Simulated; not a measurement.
## CaS (Oldhamite): the effect of functional

Crystal: CaS (Oldhamite).

```
Ca S
1.0
     0.00000    2.88041    2.88041
     2.88041    0.00000    2.88041
     2.88041    2.88041    0.00000
Ca S
1 1
Direct
  0.00000 0.00000 0.00000
  0.50000 0.50000 0.50000
```

The cell isn't the ideal one: volume scaled by 1.04.

Alike in all runs:

```yaml
Program: an electronic-structure code
Task: single point
Potentials_or_basis: built-in PAW
k_mesh: 8 × 8 × 8
Occupations: fermi-dirac, width 0.05 eV
Spin: no spin polarisation
```

```csv
functional,cutoff,gap on the mesh (eV),pressure (GPa)
LDA,420 eV (not typed: the program's choice for these potentials),?,?
PBEsol,420 eV (not typed: the program's choice for these potentials),2.32,-3.6
r2SCAN,500 eV (not typed: the program's choice for these potentials),2.87,-2.0
```

Task: What does the run with functional LDA give?

Result: gap on the mesh 2.23 eV; pressure -5.7 GPa.

Caveats: the PAW data sets come from PBE, with cores solved anew for the run's functional, which leaves a small shift of forces and pressure.

A k mesh can miss the band edges.

Runs at the PBE level aren't shown here.

Wall-clock times with 2 atoms in the input: PBEsol single point, 0.81 s; LDA single point, 0.84 s; r2SCAN single point, 1.5 s. They ran on 2 threads of Arm Neoverse V2. Each time covers all that its run computed. The hosts were shared, so the times are rough. The program was a development build.
